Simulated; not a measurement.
The system is YSi.

```
Y Si
1.0
     2.14330   -5.28377    0.00000
     2.14330    5.28377    0.00000
     0.00000    0.00000    3.83365
Y Si
2 2
Direct
  0.85937 0.14063 0.25000
  0.14063 0.85937 0.75000
  0.57552 0.42448 0.25000
  0.42448 0.57552 0.75000
```

The cell is a database's computed one.

Base run:

| Quantity | Value |
| --- | --- |
| Program | unnamed code |
| Functional | PBEsol |
| Potentials or basis | built-in PAW |
| Cutoff | 420 eV (not typed: the program's choice for these potentials) |
| k mesh | 7 × 7 × 7 |
| Occupations | fermi-dirac, width 0.05 eV |
| Spin | no spin polarisation |

Its results: band gap on the k mesh none (metal or under the smearing width); pressure -2.7 GPa; largest force 0.069 eV/Å.

Q: After a change of settings the same cell gave: band gap on the k mesh none (metal or under the smearing width); pressure 3.4 GPa; largest force 0.212 eV/Å. Which change was it?
A. functional from PBEsol to revPBE
B. k mesh from 7 × 7 × 7 to 5 × 5 × 5; spin from no spin polarisation to spin-orbit coupling, no magnetisation; potential files from those of the base run to others of the same set
C. functional from PBEsol to BLYP
D. functional from PBEsol to PBE; occupations from fermi-dirac, width 0.05 eV to gaussian, width 0.029 eV

A: C.

BLYP binds less tightly than PBEsol, so the same cell stands under more pressure.

Caveats: the PAW data sets come from PBE, with cores solved anew for the run's functional, which leaves a small shift of forces and pressure.

Timing: 7 timed runs behind this (inputs of 4 atoms) took 2.1 to 44 s of wall time each (median 4.8 s), on 2 threads of Intel Xeon Platinum 8488C (Sapphire Rapids). Of these: PBE single point (2 runs), 2.1 to 2.2 s each; PBEsol band structure, 4.7 s; BLYP band structure, 4.9 s; revPBE band structure, 6 s; PBEsol band structure with spin-orbit coupling, 44 s. Each time covers all that its run computed. The hosts were shared, and the program was a development build.
